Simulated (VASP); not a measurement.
CsI:

```
Cs I
1.0
     0.00000    3.90508    3.90508
     3.90508    0.00000    3.90508
     3.90508    3.90508    0.00000
Cs I
1 1
Direct
  0.00000 0.00000 0.00000
  0.50000 0.50000 0.50000
```

The cell comes from a database or a generator and needn't be the stable form of this composition.

- Program: VASP 6.6.1
- Task: relaxation of cell and atoms
- Functional: RPBE
- Potentials or basis: VASP PAW PBE potentials, release 64 (Cs_sv, I)
- Cutoff: 600 eV
- k mesh: 6 × 6 × 6
- Occupations: fermi-dirac, width 0.05 eV
- Spin: no spin polarisation

At the start: pressure 1.0 GPa; volume 59.55 Å³/atom.

Question: Where does the relaxation end?

Answer: Over 5 steps the energy falls by 22.7 meV/atom and the volume is 67.49 Å³/atom (+13.3 %); space group Fm-3m (No. 225, to 0.05 Å).

Step by step:
```tsv
step	energy change (eV)	largest force (eV/Å)	pressure (GPa)	volume (Å³)
1	0.0000	0.0000	1.04	119.10
2	-0.0320	0.0000	0.51	125.86
3	-0.0390	0.0000	-0.28	142.08
4	-0.0454	0.0000	-0.03	135.73
5	-0.0454	0.0000	0.00	134.97
```

Final structure:
```yaml
crystal:
  lattice:
    - [0.00000, 4.07134, 4.07134]
    - [4.07134, 0.00000, 4.07134]
    - [4.07134, 4.07134, 0.00000]
  atoms:
    - { symbol: Cs, position: [0.00000, 0.00000, 0.00000] }
    - { symbol: I, position: [0.50000, 0.50000, 0.50000] }
```

Caveat: the PAW data sets were made with another functional, which shifts forces and pressure a little.

The RPBE cell relaxation behind this (2 atoms in its input) took 2.2 min (wall time) on one MPI rank of Intel Xeon Platinum 8375C (Ice Lake). The command was `mpirun -np 1 vasp_std > vasp.out`. The host was shared, so the time is rough.
